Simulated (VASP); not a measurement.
Input of a VASP 6.6.1 run:

The input INCAR:

```
SYSTEM = MgSb
ALGO = Fast
EDIFF = 1E-6
ENCUT = 520
GGA = PE
ISIF = 2
ISMEAR = 0
LASPH = .TRUE.
LCHARG = .FALSE.
LREAL = .FALSE.
LWAVE = .FALSE.
NBANDS = 10
NELM = 60
PREC = Accurate
SIGMA = 0.1
```

KPOINTS

```
k-points
0
G
  6 6 4
  0 0 0
```

The input POSCAR:

```
MgSb
1.0
    3.6963710873      0.0000000000      0.0000000000
   -1.8481855437      3.2011512635      0.0000000000
    0.0000000000      0.0000000000      4.3380520000
Mg Sb
1 1
Direct
    0.0000000000      0.0000000000      0.0000000000
    0.6666666700      0.3333333300      0.5000000000
```

Potentials or basis: VASP PAW PBE potentials, release 64 (Mg, Sb).

Run with:

```bash
$ cat potpaw_PBE.64/Mg/POTCAR potpaw_PBE.64/Sb/POTCAR > POTCAR
$ mpirun -np 1 vasp_std > vasp.out
```

What does it give for the band gap on the k mesh?

None (metal or under the smearing width).

What does it give for the pressure?

-0.1 GPa.

Stress tensor (GPa, compression positive):
```
-0.14  0.00  0.00
 0.00 -0.14  0.00
 0.00  0.00 -0.02
```

Caveat: the k mesh is coarse (spacing up to 0.36 Å⁻¹), so the values aren't converged. The run has no spin-orbit coupling, so splittings on Sb are missing.

The PBE single point behind this (2 atoms in its input) took 18 s of wall time on one MPI rank of Intel Xeon Platinum 8259CL (Skylake/Cascade Lake). The host was shared, so the time is rough.
